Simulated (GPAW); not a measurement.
# HfS2 (P-3m1) in GPAW: settings compared, part 2 of 2

GPAW 26.7.0. Earlier steps stand in the parts before.

## Step 4: Band structure, PBE

Contents of run.py:

```python
from ase.dft.bandgap import bandgap
from ase.io import read, write
from ase.units import GPa
from gpaw import GPAW, PW

atoms = read('HfS2.cif')

calc = GPAW(mode=PW(600),
            xc='PBE',
            kpts={'size': (6, 6, 3), 'gamma': True},
            occupations={'name': 'fermi-dirac', 'width': 0.05},
            setups={'S': 'v3'},
            nbands=-12,
            convergence={'density': 1e-05, 'energy': 1e-05},
            maxiter=150,
            txt='gpaw.txt')
atoms.calc = calc
energy = atoms.get_potential_energy()
forces = atoms.get_forces()
stress = atoms.get_stress()
calc.write('gs.gpw')
write('result.traj', atoms)
print(f'Energy: {energy:.6f} eV')
print('Forces (eV/A):')
print(forces.round(4))
print('Stress (GPa):', (stress / GPa).round(3))
print('Fermi level:', round(calc.get_fermi_level(), 4), 'eV')
print(f'Gap: {bandgap(calc)[0]:.4f} eV, direct: {bandgap(calc, direct=True)[0]:.4f} eV')

path = atoms.cell.bandpath('GMKGALHA,LM,KH', npoints=60, eps=1e-4)
bs_calc = calc.fixed_density(kpts=path, symmetry='off', nbands=-24,
                             convergence={'bands': 'CBM+6.0', 'eigenstates': 1e-6}, txt='bands.txt')
bs = bs_calc.band_structure()
bs.write('bs.json')
print(f'Gap on the path: {bandgap(bs_calc)[0]:.4f} eV')
```

Contents of HfS2.cif:

```cif
data_HfS2
_cell_length_a 3.63966418
_cell_length_b 3.63966418
_cell_length_c 6.05556247
_cell_angle_alpha 90.00000000
_cell_angle_beta 90.00000000
_cell_angle_gamma 120.00000000
_space_group_name_H-M_alt 'P1'
_space_group_name_Hall 'P 1'
_space_group_IT_number 1
loop_
_space_group_symop_operation_xyz
'x,y,z'
loop_
_atom_site_label
_atom_site_type_symbol
_atom_site_symmetry_multiplicity
_atom_site_Wyckoff_symbol
_atom_site_fract_x
_atom_site_fract_y
_atom_site_fract_z
_atom_site_occupancy
Hf1 Hf 1 a 0.0000000000 0.0000000000 0.0000000000 1
S1 S 1 a 0.3333333333 0.6666666667 0.2360479500 1
S2 S 1 a 0.6666666667 0.3333333333 0.7639520500 1
```

Potentials or basis: GPAW PAW data sets (gpaw-data 1.2.1), newer versions, pw.

Launch:

```sh
OMP_NUM_THREADS=1 python run.py
```

gpaw.txt:

```text
__  _  _
 | _ |_)|_||  |
 |__||  | ||/\| - 26.7.0

Input parameters:
  mode=PW(ecut=600.0),
  convergence={'density': 1e-05, 'energy': 1e-05},
  kpts=MonkhorstPack(size=(6, 6, 3), gamma=True),
  maxiter=150,
  nbands=-12,
  occupations=Occupations(name='fermi-dirac', width=0.05),
  setups={'S': 'v3'},
  xc=XC(name='PBE')

Diagonalizing LCAO Hamiltonian
Converting LCAO to pw mode

            S

        S

       Hf

Atoms  # Å, Bohr magnetons
|   | symbol |         x |        y |        z |    initial magnetic moments |
|---|--------|-----------|----------|----------|-----------------------------|
| 0 |     Hf |  0.000000 | 0.000000 | 0.000000 | ( 0.0000,  0.0000,  0.0000) |
| 1 |      S | -0.000000 | 2.101361 | 1.429403 | ( 0.0000,  0.0000,  0.0000) |
| 2 |      S |  1.819832 | 1.050681 | 4.626159 | ( 0.0000,  0.0000,  0.0000) |

Unit cell  # Å
| periodic |         x |        y |        z |  lengths |     angles |
|----------|-----------|----------|----------|----------|------------|
|      yes |  3.639664 | 0.000000 | 0.000000 | 3.639664 |  90.000000 |
|      yes | -1.819832 | 3.152042 | 0.000000 | 3.639664 |  90.000000 |
|      yes |  0.000000 | 0.000000 | 6.055562 | 6.055562 | 120.000000 |

Number of symmetries: 12
Symmetry operations  # r_c * U_cc + t_c -> r_c
|    | kind |            matrix            |
[... 138 lines left out ...]

convergence criteria:
- Maximum integral of absolute [dens]ity change: 1e-05 electrons / valence electron
- Maximum [total energy] change in last 3 cyles: 1e-05 eV / valence electron
- Maximum integral of absolute [eigenst]ate change: 4e-08 eV^2 / valence electron
maximum number of iterations: 150

SCF iterations
|iter     | |      energy | eigst |  dens |
|---------|-|-------------|-------|-------|
|iter:   1| |  -21.175680 | -0.06 |       |
|iter:   2| |  -20.996507 | -1.64 | -1.01 |
|iter:   3| |  -20.368245 | -1.30 | -1.06 |
|iter:   4| |  -20.364245 | -2.47 | -1.56 |
|iter:   5| |  -20.362010 | -3.34 | -1.82 |
|iter:   6| |  -20.361739 | -3.66 | -2.07 |
|iter:   7| |  -20.361750 | -5.28 | -3.29 |
|iter:   8| |  -20.361752c| -6.55 | -3.70 |
|iter:   9| |  -20.361752c| -7.76c| -4.59 |
|iter:  10| |  -20.361752c| -8.50c| -5.43c|

Converged in 10 steps
Energy contributions relative to reference atoms: (reference = -431603.157604)

Energy contributions:
  Kinetic:          22.483313
  Coulomb:         -24.592321
  Zero:             -0.423933
  External:          0.000000
  Xc:              -17.828811
  Entropy:          -0.000001
  Spinorbit:         0.000000
  ----------------------------
  Free energy:     -20.361752
  Extrapolated:    -20.361752

dipole moment: (-6.613711, -11.455283, -22.007382)  # |e|*Ang

Fermi level: 5.382
Eigenvalues  # (at kpt = [0.000, 0.000, 0.000])
| band index |      eig [eV] | occ [0-2] |
|------------|---------------|-----------|
|          0 |       -57.101 |     2.000 |
|        ... |               |           |
|          4 |        -8.205 |     2.000 |
|          5 |        -6.560 |     2.000 |
|          6 |         0.248 |     2.000 |
|          7 |         2.032 |     2.000 |
|          8 |         2.032 |     2.000 |
|          9 |         4.715 |     2.000 |
[... 8 lines left out ...]
|         18 |        10.676 |     0.000 |
|         19 |        14.376 |     0.000 |
|        ... |               |           |
|         23 |        18.907 |     0.000 |

Gap: 1.276 eV
Transition (v -> c):
  (s=0, k=0, n=11, [0.00, 0.00, 0.00]) -> (s=0, k=16, n=12, [0.50, 0.50, 0.33])
Direct/indirect transitions are different
Direct gap: 1.974 eV
Transition at: (s=0, k=7, n=11, [0.33, 0.00, -0.33])

Forces  # eV/Ang
|        x |        y |        z |
|----------|----------|----------|
|  0.00000 |  0.00000 |  0.00000 |  # Hf   0
|  0.00000 | -0.00000 |  0.23258 |  # S    1
| -0.00000 |  0.00000 | -0.23258 |  # S    2

Stress tensor  # eV/Ang^3
|         x |         y |         z |
|-----------|-----------|-----------|
| -0.011672 |  0.000000 |  0.000000 |
|  0.000000 | -0.011672 |  0.000000 |
|  0.000000 |  0.000000 | -0.015803 |

# Writing to gs.gpw (mode='')
```

Results:

- Free energy: -20.3618 eV
- Pressure: 2.1 GPa
- Largest force: 0.233 eV/Å
- Band gap on the k mesh: 1.28 eV, indirect (least direct gap 1.97 eV)
- Band gap along the path: 1.18 eV, indirect (least direct gap 1.98 eV)

Forces on the atoms (eV/Å):
```
Hf   0.000  0.000  0.000
S    0.000  0.000  0.233
S    0.000  0.000 -0.233
```

Stress tensor (GPa, compression positive):
```
1.87 0.00 0.00
0.00 1.87 0.00
0.00 0.00 2.53
```

Levels at the corners of the path, in eV from the valence-band top:
```csv
point,band 9,band 10,band 11,band 12,band 13,band 14,band 15,band 16
Γ,-2.75,-0.06,-0.04,-0.04,2.01,2.01,2.70,5.55
M,-2.43,-2.38,-1.75,-1.24,1.33,4.04,4.06,6.37
K,-3.45,-2.02,-2.02,-1.62,2.61,3.73,3.73,5.72
Γ,-2.75,-0.06,-0.04,-0.04,2.01,2.01,2.70,5.55
A,-2.72,-1.60,-0.13,-0.13,1.99,1.99,2.96,5.88
L,-2.54,-2.26,-1.07,-0.91,1.18,4.03,4.10,5.86
H,-3.59,-2.02,-1.75,-1.75,2.77,3.45,3.45,6.22
A,-2.72,-1.60,-0.13,-0.13,1.99,1.99,2.96,5.88
L,-2.54,-2.26,-1.07,-0.91,1.18,4.03,4.10,5.86
M,-2.43,-2.38,-1.75,-1.24,1.33,4.04,4.06,6.37
K,-3.45,-2.02,-2.02,-1.62,2.61,3.73,3.73,5.72
H,-3.59,-2.02,-1.75,-1.75,2.77,3.45,3.45,6.22
```

Caveat: spin-orbit coupling is left out, which moves the levels of the heavy elements; the mesh misses the band edges, which the band path finds closer together; this functional lacks dispersion, which binds the layers, so the pressure and a relaxed spacing across them are unreliable.

## Step 5: Overview

```tsv
task	level	potentials or basis	spin	band path	band points	spin axis theta (degrees)	spin axis phi (degrees)	soc after scf	gap on the mesh (eV)	largest force (eV/Å)
band structure	vdW-DF-cx	GPAW PAW data sets (gpaw-data 1.2.1), pw	SOC, no magnetisation	GMKGALHA,LM,KH	80	54.7	45	second variation	1.14	0.27
equation of state	LDA	PAW data sets generated in the run's folder for this functional, pw	off	-	-	-	-	-	-	-
band structure	PBE	GPAW PAW data sets (gpaw-data 1.2.1), newer versions, pw	off	GMKGALHA,LM,KH	60	-	-	-	1.28	0.23
```

Alike in all rows: cell as given; k mesh 6 × 6 × 3; cutoff (eV) 600; smearing fermi-dirac 0.05 eV.

Caveats: spin-orbit coupling was added after a scalar SCF, so levels and gaps hold it while energy, forces, pressure and moments don't (some runs); this program's spin-orbit splittings come out too wide for heavy elements (some runs); the PAW data sets were made with another functional, which shifts forces and pressure a little (some runs); spin-orbit coupling is left out, which moves the levels of the heavy elements (some runs); the mesh misses the band edges, which the band path finds closer together (some runs); this functional lacks dispersion, which binds the layers, so the pressure and a relaxed spacing across them are unreliable (some runs).

Total energies depend on the potentials used, so only differences within one code and one set of settings carry meaning.

## Step 6: Comparison with measurements

Step 2. Measured gap of HfS2: 1.96 eV (indirect; quoted in “Stress-Tuned Optical Transitions in Layered 1T-MX2 (M= Hf, Zr, Sn; X= S, Se) Crystals”, 2022, arxiv:2210.12074). This calculation gives 1.08 eV (-0.88 eV). The value is that of vdW-DF-cx, without temperature or zero-point motion. The cell is a database's relaxed one, not the measured one, which moves gaps too.

Step 4. Measured gap of HfS2: 1.96 eV (indirect; quoted in “Stress-Tuned Optical Transitions in Layered 1T-MX2 (M= Hf, Zr, Sn; X= S, Se) Crystals”, 2022, arxiv:2210.12074). This calculation gives 1.18 eV (-0.78 eV). Spin-orbit coupling on Hf is left out. The value is that of PBE, without temperature or zero-point motion. Semilocal functionals fall short of measured gaps as a rule. The cell is a database's relaxed one, not the measured one, which moves gaps too.
